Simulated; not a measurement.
**What is wrong with this input? (CoSn2)**

Someone meant to compute CoSn2 with r2SCAN, plane waves and PAW and wrote this input.

```yaml
crystal:
  lattice:
    - [-3.1825, 3.1825, 2.7285]
    - [3.1825, -3.1825, 2.7285]
    - [3.1825, 3.1825, -2.7285]
  atoms:
    - { symbol: Co, position: [0.25, 0.25, 0.0] }
    - { symbol: Co, position: [0.75, 0.75, 0.0] }
    - { symbol: Sn, position: [0.658, 0.158, 0.816] }
    - { symbol: Sn, position: [0.158, 0.342, 0.5] }
    - { symbol: Sn, position: [0.342, 0.842, 0.184] }
    - { symbol: Sn, position: [0.842, 0.658, 0.5] }
basis:
  ecutwfc: 500
kpoints:
  mp_grid: { grid: [8, 8, 8] }
hamiltonian:
  xc: r2scan
scf:
  occupations: { method: gaussian, width: 0.1 }
  max_iter: 75
output:
  forces: true
  stress: true
  eigenvalues: true
magnetization:
  spin_polarized: true
  initial_magnetization: 8.0
  spin_locking: { lock_magnetization: hard }
```

Command:

```bash
dft run input.yaml --threads 1 --pin off --max-ram 2560MiB --backend cpu --events-out ev --progress --plain --runs-dir out
```

Output, shortened (HF is the Harris–Foulkes energy, dr2 the density residual in eV):

```text
Starting moments: Σ|m| = 8 μB on 6 of 6 sites
SCF iter   1: HF=-34407.626267 eV  Δρ=6.54e-2 (↑6.54e-2 ↓5.24e-2) dr2=2.15e0  dr2_τ=4.68e-2  dr2_m=3.31e0  M=8.000 μB ∫|m|=8.000 μB
spin=Collinear: Kerker preconditioning applied to the charge; magnetization (m = ρ↑ − ρ↓) channel mixes plain (no charge-response kernel on spin).
SCF iter   2: HF=-34409.072052 eV  Δρ=1.84e-2 (↑1.84e-2 ↓1.41e-2) dr2=1.25e0  dr2_τ=5.18e-3  dr2_m=1.17e-1  M=8.000 μB ∫|m|=8.002 μB  κ⁻¹=1.0e0(r=1)
SCF iter   3: HF=-34410.764807 eV  Δρ=9.83e-3 (↑9.27e-3 ↓9.83e-3) dr2=6.84e-1  dr2_τ=9.93e-4  dr2_m=4.78e-3  M=8.000 μB ∫|m|=8.003 μB  κ⁻¹=2.6e-2(r=2)
SCF iter   4: HF=-34411.833383 eV  Δρ=4.45e-3 (↑4.45e-3 ↓3.37e-3) dr2=4.47e-2  dr2_τ=1.42e-3  dr2_m=2.12e-3  M=8.000 μB ∫|m|=8.007 μB  κ⁻¹=3.8e-3(r=3)
   ...
SCF 1 converged in 21 iterations: F = -34412.013838 eV  dr2 = 6.12e-8
Symmetry: 4 space group operations
k-points: 95 of 512 (time reversal used)
Initial density: read from a saved state, or passed on in memory by an earlier SCF of this step, an earlier step, the calling program or the single point that the run made first
Starting moments: Σ|m| = 8 μB on 6 of 6 sites; this step starts from the density that it was given
spin=Collinear: Kerker preconditioning applied to the charge; magnetization (m = ρ↑ − ρ↓) channel mixes plain (no charge-response kernel on spin).
SCF iter   2: HF=-34412.013838 eV  Δρ=4.21e-5 (↑1.42e-5 ↓4.21e-5) dr2=3.10e-6  dr2_τ=1.01e-8  dr2_m=2.02e-7  M=8.000 μB ∫|m|=8.006 μB
SCF iter   3: HF=-34412.013838 eV  Δρ=1.82e-5 (↑9.08e-6 ↓1.82e-5) dr2=6.91e-8  dr2_τ=5.56e-9  dr2_m=1.74e-7  M=8.000 μB ∫|m|=8.006 μB  κ⁻¹=1.0e0(r=1)
SCF iter   4: F=-34412.013838 eV  HF=-34412.013838 eV  Δρ=3.26e-6 (↑2.30e-6 ↓3.26e-6) dr2=2.70e-8  dr2_τ=3.40e-10  dr2_m=6.20e-10  M=8.000 μB ∫|m|=8.006 μB
SCF 2 converged in 4 iterations: F = -34412.013838 eV  dr2 = 2.70e-8
this state was not tested for a lower state beside it, because the mixer in use, unlike msr1, does not test its closes by its own steps (another_mixer; see scf.mixing.algorithm and scf.lower_state_search)
SCF converged after 21 iterations
Magnetization: 8.0000 μB (49.0000 up, 41.0000 down)
Absolute magnetization: 8.0021 μB (∫|ρ↑−ρ↓|, with the PAW one-centre terms)
Per-site moments (μB) at R_I (Å): [(2.5261, 1.12550625), (2.5261, 1.12550625), (0.3303, 1.1380), (0.3303, 1.1380), (0.3303, 1.1380), (0.3303, 1.1380)]
Free energy (F): -34412.013838 eV
E sigma→0 (E₀):  -34412.002474 eV
Entropy (-TS):   -0.022728 eV (-3.788 meV/atom)
Fermi energy:    15.328202 (↑ 16.828058, ↓ 13.828346) eV
--- Forces (eV/Å), atoms counted from 1 ---
  atom   1  Co    -0.00000000    -0.00000000     0.00000000
  atom   2  Co    -0.00000000     0.00000000    -0.00000000
  atom   3  Sn     0.37422160     0.37422160    -0.00000000
  atom   4  Sn    -0.37422160     0.37422160     0.00000000
  atom   5  Sn    -0.37422160    -0.37422160     0.00000000
  atom   6  Sn     0.37422160    -0.37422160    -0.00000000
--- Stress (GPa, compression-positive) ---
       19.544635       0.000000       0.000000
        0.000000      19.544635      -0.000000
        0.000000       0.000000       9.931603
  P = ⅓ Tr σ = 16.3403 GPa (163.403 kbar)
```

Question: The run converged, but its numbers aren't those of the intended crystal and state. Why?

Answer: The fault is a total moment locked at a wrong value. The lock holds the cell at a moment that isn't its own. The cure is the lock released.

The change to the input (which also takes the iteration limit of the reference run):

```diff
 crystal:
   atoms:
-    - { symbol: Co, position: [0.25, 0.25, 0.0] }
-    - { symbol: Co, position: [0.75, 0.75, 0.0] }
+    - { symbol: Co, position: [0.25, 0.25, 0.0], spin: 1.22 }
+    - { symbol: Co, position: [0.75, 0.75, 0.0], spin: -1.39 }
 scf:
-  max_iter: 75
 magnetization:
-  initial_magnetization: 8.0
-  spin_locking: { lock_magnetization: hard }
```

With the mended input the run converges and gives a pressure of -0.68 GPa, site moments (μB) Co +1.01, Co -1.02. The faulty run's energy lay 808 meV per atom higher. The faulty run also carried warnings: locked moment state unchecked; stability check not made.

The mended run took 5.2 min on 1 thread of Oxide Virtual Turin-like Processor (Zen 5), on a shared host, peak memory 1.1 GiB.